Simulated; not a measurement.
Input of a run:

File input.yaml:

```yaml
crystal:
  lattice:
    - [2.1432990152, -5.2837738283, 0.0]
    - [2.1432990152, 5.2837738283, 0.0]
    - [0.0, 0.0, 3.83365494]
  atoms:
    - { symbol: "Y", position: [0.85937218, 0.14062782, 0.25] }
    - { symbol: "Y", position: [0.14062782, 0.85937218, 0.75] }
    - { symbol: Si, position: [0.57552388, 0.42447612, 0.25] }
    - { symbol: Si, position: [0.42447612, 0.57552388, 0.75] }
hamiltonian:
  xc: r2scan
  pseudopotentials: { kind: paw }
kpoints:
  mp_grid: { grid: [6, 6, 6] }
scf:
  occupations: { method: fermi_dirac, width: 0.05 }
phonons:
  method: dfpt
```

Potentials or basis: built-in PAW.

Launch:

```bash
$ dft run input.yaml --threads 2 --pin off --max-ram 5120MiB --backend cpu --events-out ev --progress --plain --runs-dir out
```

(1) Estimate the highest phonon frequency at Γ.

(2) Estimate the band gap on the k mesh.

Answers

(1) 338 cm⁻¹.

(2) none (metal or under the smearing width).

The r2SCAN phonon run behind this took 13 min of wall time on 2 threads of Intel Xeon at 2.5 GHz (Skylake/Cascade Lake), with a peak memory of 2.6 GiB. The host was shared with other jobs. The program was a development build.
